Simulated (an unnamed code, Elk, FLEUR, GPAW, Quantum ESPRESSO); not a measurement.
# Equation of state of HfN under PBEsol

Symmetry: Fm-3m, No. 225, cubic system. The conventional cell has a = 4.512 Å, b = 4.512 Å, c = 4.512 Å, α = 90.00°, β = 90.00°, γ = 90.00°. Around Hf (site symmetry m-3m) lie 6 N at 2.26 Å. N (site symmetry m-3m) is surrounded by 6 Hf at 2.26 Å.

The cell was scaled at fixed shape and fractions and run with Elk, all-electron APW+lo, large basis; PBEsol, k mesh 10 × 10 × 10 on the cell of 2 atoms, fermi-dirac occupations of 0.05 eV, no spin polarisation, no spin-orbit coupling. Energies are those that the program minimises, any entropy of the smearing included. For a metal such a mesh isn't converged to the digits shown.

| V (Å³/atom) | energy over the lowest row (meV/atom) |
| --- | --- |
| 10.7931 | 31.35 |
| 11.0227 | 11.46 |
| 11.2524 | 1.35 |
| 11.4820 | 0.00 |
| 11.7116 | 6.56 |
| 11.9413 | ? |
| 12.1709 | 40.27 |

Task: Fit the third-order Birch-Murnaghan form, give V0, B0 and B′, and predict the energy left open.

Result: With y = (V0/V)^(2/3), E = E0 + (9 V0 B0/16) [(y - 1)³ B′ + (y - 1)² (6 - 4y)]. Least squares through the rows shown give V0 = 11.4034 Å³/atom, E0 = -0.47 meV, B0 = 283.4 GPa (1 eV/Å³ = 160.218 GPa) and B′ = 4.27, with a largest miss of 0.01 meV. At V = 11.9413 the form with these constants gives 20.22 meV; the run gave 20.21 meV an atom. Other set-ups at this level, from all their volumes (Å³/atom, GPa): FLEUR, all-electron, FLAPW: V0 11.405, B0 283.8; GPAW, PAW data sets generated for this functional: V0 11.440, B0 290; the unnamed code, all-electron LAPW, scalar-relativistic: V0 11.405, B0 283.8; Quantum ESPRESSO, PseudoDojo 0.4.1 SR PBEsol standard: V0 11.368, B0 286.9.

Wall times with 2 atoms in the input, where recorded: PBEsol equation of state in the unnamed code, 91 s on one thread. Each time covers all that its run computed. The hosts were shared, so the times are rough. The unnamed code was a development build. Quantum ESPRESSO was version 7.5.
